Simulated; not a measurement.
**EuCd2P2**

Computed with an electronic-structure code (plane waves, PAW, 420 eV cutoff): PBE, scalar-relativistic, collinear spin, 8×8×4 k-mesh, Gaussian smearing of 0.05 eV; PAW files: the program's generated set soft_2.

```
Cd Eu P
1.0
     4.36092    0.00000    0.00000
    -2.18046    3.77667    0.00000
     0.00000    0.00000    7.08922
Cd Eu P
2 1 2
Direct
  0.66667 0.33333 0.36079
  0.33333 0.66667 0.63921
  0.00000 0.00000 0.00000
  0.66667 0.33333 0.75641
  0.33333 0.66667 0.24359
```

The chain of runs began from a structure of the Materials Project database, expanded in volume; all values here are this work's own. Such entries can be computed or ordered models and not known phases.

Magnetic state: ferromagnetic, site spin moments Eu 6.77 μB.

The cell has space group P-3m1 (read at 0.01 Å). In it the stress is -0.01, -0.01, 0.01, 0.00, 0.00, 0.00 GPa and the largest force component 0.002 eV/Å. Each change below starts from this cell, without further relaxation. Stress is in GPa, positive in compression, in the order xx, yy, zz, yz, xz, xy; energies are counted from the cell above and are free energies with the smearing's entropy, which match forces and stress in a metal.

**Question.** One atom was moved along a Cartesian axis, and these forces appeared. Which atom, and about how far?
```
atom  Fx (eV/Å)      Fy      Fz
 Cd1      0.037   0.007   0.007
 Cd2      0.037  -0.007  -0.007
 Eu3     -0.341   0.000   0.000
  P4      0.134   0.020  -0.020
  P5      0.134  -0.020   0.020
```

**Answer.** Atom 3 (Eu) is moved by 0.12 Å along x; the energy changes by 20.3 meV per cell.

**Question.** One atom was moved along a Cartesian axis, and these forces appeared. Which atom, and about how far?
```
atom  Fx (eV/Å)      Fy      Fz
 Cd1      0.000   0.318   0.022
 Cd2      0.000  -0.013  -0.004
 Eu3      0.000   0.078  -0.011
  P4      0.000   0.045   0.003
  P5      0.000  -0.429  -0.010
```

**Answer.** Atom 5 (P) is moved by 0.08 Å along y; the energy changes by 16.8 meV per cell.

**Question.** What stress follows from an engineering strain of 2 % in yy, atoms carried along?

**Answer.** -0.58, -2.16, -0.65, -0.08, 0.00, 0.00 GPa; the energy changes by 16.1 meV per cell.
```
atom  Fx (eV/Å)      Fy      Fz
 Cd1      0.000  -0.056  -0.010
 Cd2      0.000   0.056   0.010
 Eu3      0.000   0.000   0.000
  P4      0.000  -0.042  -0.031
  P5      0.000   0.042   0.031
```
The change of the stress over the strain gives a clamped-atom stiffness of about 107 GPa for this component, a secant value that lies under the elastic constant in tension and over it in compression, by several per cent for each per cent of strain.
In a harmonic crystal the energy would rise by V(½Cε² − σ₀ε), with σ₀ the stress of the unstrained cell, = 15.7 meV, which matches.

**Question.** What stress follows from an engineering strain of -2 % in xx, atoms carried along?

**Answer.** 2.46, 0.59, 0.76, -0.16, 0.00, 0.00 GPa; the energy changes by 17.5 meV per cell.
| atom | Fx (eV/Å) | Fy | Fz |
| --- | --- | --- | --- |
| Cd1 | 0.000 | -0.080 | 0.021 |
| Cd2 | 0.000 | 0.080 | -0.021 |
| Eu3 | 0.000 | 0.000 | 0.000 |
| P4 | 0.000 | -0.060 | 0.040 |
| P5 | 0.000 | 0.060 | -0.040 |
The change of the stress over the strain gives a clamped-atom stiffness of about 123 GPa for this component, a secant value that lies under the elastic constant in tension and over it in compression, by several per cent for each per cent of strain.
In a harmonic crystal the energy would rise by V(½Cε² − σ₀ε), with σ₀ the stress of the unstrained cell, = 17.9 meV, which matches.

**Question.** All atoms and the cell are disturbed at random:
```xyz
5
Lattice="4.3364 0.0056 -0.0054 -2.1634 3.7425 -0.0137 -0.0088 -0.0309 7.1400" Properties=species:S:1:pos:R:3 pbc="T T T"
Cd    2.1497    1.2806    2.5654
Cd    0.0132    2.4341    4.5548
Eu   -0.0036   -0.0006    0.0074
P     2.1677    1.2486    5.4093
P     0.0014    2.4718    1.7048
```
Give the energy change, the stress and the forces.

**Answer.** 23.9 meV per cell; stress 1.07, 0.37, -0.30, 0.06, 0.23, -0.30 GPa.
```
atom  Fx (eV/Å)      Fy      Fz
 Cd1      0.116  -0.228   0.051
 Cd2     -0.094   0.246  -0.033
 Eu3      0.014   0.002  -0.039
  P4      0.052  -0.259  -0.107
  P5     -0.087   0.240   0.128
```

**Question.** All atoms and the cell are disturbed at random:
```
CELL_PARAMETERS angstrom
4.29583 -0.01471 0.00417
-2.16065 3.77757 0.03607
0.00678 0.07161 7.10520
ATOMIC_POSITIONS crystal
Cd 0.66280 0.32112 0.35490
Cd 0.32803 0.66415 0.63971
Eu 0.00836 0.01118 0.99262
P 0.67447 0.33196 0.76549
P 0.32634 0.67159 0.24727
```
Give the energy change, the stress and the forces.

**Answer.** 61.2 meV per cell; stress 1.84, 0.88, 0.38, -0.81, -0.29, 0.80 GPa. Spin moments: Eu 6.74 μB.
```
atom  Fx (eV/Å)      Fy      Fz
 Cd1     -0.244   0.193   0.142
 Cd2      0.264   0.113  -0.093
 Eu3     -0.016  -0.173   0.265
  P4     -0.313   0.040  -0.255
  P5      0.308  -0.173  -0.059
```

Without a U or exact exchange the f states pile up at the Fermi level, so the metal found here may be the functional's error. These numbers lack spin–orbit coupling. The run wasn't fully tested for a lower electronic state. Site moments are of spin, integrated over atomic spheres.

Timing: 7 timed runs behind this (inputs of 5 atoms) took 22 to 67 s of wall time each (median 36 s), on 4 threads of Arm Neoverse V1. Launch command: `dft run input.yaml --threads 4 --pin off --max-ram 7168MiB --backend cpu --events-out ev --progress --plain --runs-dir out`. The hosts were shared with other jobs. The program was a development build.
